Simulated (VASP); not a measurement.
# GaS, relaxation of the cell: which settings are enough?

GaS, P6_3/mmc (no. 194), 8 atoms in the cell. OptB86b-vdW; PAW potentials Ga_d, S (PBE set). VASP 6.6.1. The cell is changed on purpose: volume scaled by 0.95.

Wanted: cell volume within 1 %; lattice lengths within 0.4 %; shortest distances from each atom, periodic images included within 0.02 Å.

What the run is for: cell; Relaxation passes: 2.

## Plane-wave cutoff (eV)

| Plane-wave cutoff (eV) | Cell volume (Å³) | Lattice lengths, largest deviation against the largest value | Shortest distances from each atom, periodic images included, largest deviation (Å) |
|---|---|---|---|
| 280 | 169.4 | 1.9 % | 0.016 |
| 330 | 173.8 | 0.19 % | 0.002 |
| 370 | 173.4 | 0.36 % | 0.003 |
| 430 | 173.3 | 0.39 % | 0.003 |
| 500 | 173.9 | 0.18 % | 0.001 |
| 600 | 174.1 | 0.077 % | 0.001 |
| 750 (reference) | 174.2 | 0 % | 0.000 |

Chosen: 500, the loosest value from which every tighter one stays within half of the tolerance.

## All choices together

| Input | Cell volume (Å³) | Lattice lengths, largest deviation against the largest value | Shortest distances from each atom, periodic images included, largest deviation (Å) |
|---|---|---|---|
| the program's defaults (naive) | 170.7 | 1.1 % | 0.017 |
| chosen settings | 173.9 | 0.18 % | 0.001 |
| reference settings throughout | 174.2 | 0 % | 0.000 |

The chosen settings stay within the tolerance of the reference run, but the reference itself isn't shown to be converged in: k-point mesh, Ionic threshold (EDIFFG), Electronic threshold (eV).

Values of the reference run: Lattice lengths: 3.598, 3.598, 15.54 Å.

## The input

INCAR.step1:
```
SYSTEM = GaS
AGGAC = 0.0
ALGO = Normal
EDIFF = 1E-6
EDIFFG = -0.005
EFERMI = MIDGAP
ENCUT = 500
GGA = MK
GGA_COMPAT = .FALSE.
IBRION = 2
ISIF = 3
ISMEAR = 0
KPAR = 8
LASPH = .TRUE.
LCHARG = .FALSE.
LREAL = .FALSE.
LUSE_VDW = .TRUE.
LWAVE = .FALSE.
NELM = 120
NELMIN = 4
NSW = 80
PARAM1 = 0.1234
PARAM2 = 1.0
POTIM = 0.5
PREC = Accurate
SIGMA = 0.03
```

INCAR.step3, as INCAR.step1 but for:
```
- EDIFFG = -0.005
- IBRION = 2
- ISIF = 3
- NELMIN = 4
- NSW = 80
- POTIM = 0.5
+ ISIF = 2
```

KPOINTS:
```
Automatic mesh
0
Gamma
  6 6 2
  0 0 0
```

POSCAR.step1:
```
GaS
1.0
    3.5242255474      0.0000000000      0.0000000000
   -1.7621127737      3.0520688527      0.0000000000
    0.0000000000      0.0000000000     15.2372373736
Ga S
4 4
Direct
    0.6666666667      0.3333333333      0.8300000000
    0.3333333333      0.6666666667      0.3300000000
    0.6666666667      0.3333333333      0.6700000000
    0.3333333333      0.6666666667      0.1700000000
    0.6666666667      0.3333333333      0.4000000000
    0.3333333333      0.6666666667      0.9000000000
    0.6666666667      0.3333333333      0.1000000000
    0.3333333333      0.6666666667      0.6000000000
```

Commands (each step's output is kept before the next begins):
```
cat potpaw_PBE.64/Ga_d/POTCAR potpaw_PBE.64/S/POTCAR > POTCAR
cp INCAR.step1 INCAR
cp POSCAR.step1 POSCAR
mpirun -np 8 vasp_std > vasp.out
cp CONTCAR POSCAR
mpirun -np 8 vasp_std > vasp.out
cp CONTCAR POSCAR
cp INCAR.step3 INCAR
mpirun -np 8 vasp_std > vasp.out
```

The chosen input took VASP 6.6.1 2480 s on 8 cores (Intel Xeon Platinum 8559C (Emerald Rapids)), a shared host.
